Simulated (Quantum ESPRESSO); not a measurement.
CaC2: zone-centre phonons and dielectric response under several settings

```
CELL_PARAMETERS angstrom
-1.93430 1.93430 3.20211
1.93430 -1.93430 3.20211
1.93430 1.93430 -3.20211
ATOMIC_POSITIONS crystal
Ca 0.00000 0.00000 0.00000
C 0.40211 0.40211 0.00000
C 0.59789 0.59789 0.00000
```

The cell comes from a database or a generator and needn't be the stable form of this composition.

All runs used Quantum ESPRESSO 7.5; k mesh 6 × 6 × 6, shifted; relaxed cell; no spin polarisation; cutoff 612 eV; occupations smeared at first, fixed for the response.

| level | potentials | volume (Å³/atom) | lowest optical mode without the field (cm⁻¹) | highest optical mode without the field (cm⁻¹) | ε∞ (mean) | ε0 (mean) | Born charge of atom 1 (e) |
| --- | --- | --- | --- | --- | --- | --- | --- |
| LDA | GBRV 1.5 LDA | 14.77 | 249 | 1902 | 4.35 | 9.8 | 2.27 |
| PBE | GBRV 1.5 PBE | 16.10 | 213 | 1873 | 3.97 | 10.5 | 2.26 |
| PBEsol | GBRV 1.5 PBEsol | 15.41 | 234 | 1874 | 4.20 | 10.0 | 2.26 |
| revPBE | GBRV 1.5 PBE | 16.61 | 197 | 1875 | 3.82 | 11.2 | 2.27 |
| BLYP | GBRV 1.5 PBE | 16.77 | 193 | 1884 | 3.77 | 11.3 | 2.27 |
| WC | GBRV 1.5 PBE | 15.45 | 233 | 1869 | 4.20 | 10.0 | 2.25 |
| vdW-DF-cx | GBRV 1.5 PBE | ? | ? | ? | ? | ? | ? |

Task: What stands in the row left open?

Result: Volume 15.53 Å³/atom; lowest optical mode without the field 240 cm⁻¹; highest optical mode without the field 1866 cm⁻¹; ε∞ 4.11; ε0 9.6; Born charge of atom 1 2.25 e.

Caveats: the potentials were made for another functional, which shifts forces and pressure (some runs).

For the row left open. Caveat: the potentials were made for another functional, which shifts forces and pressure.

Wall times: LDA phonon run, 2.7 min; PBEsol phonon run, 2.9 min; WC phonon run, 2.9 min; BLYP phonon run, 3.1 min; revPBE phonon run, 3.1 min; PBE phonon run, 3.1 min; vdW-DF-cx phonon run, 6.1 min. They ran on 4 MPI ranks of Arm Neoverse V1. Each time covers all that its run computed. The hosts were shared, so the times are rough.
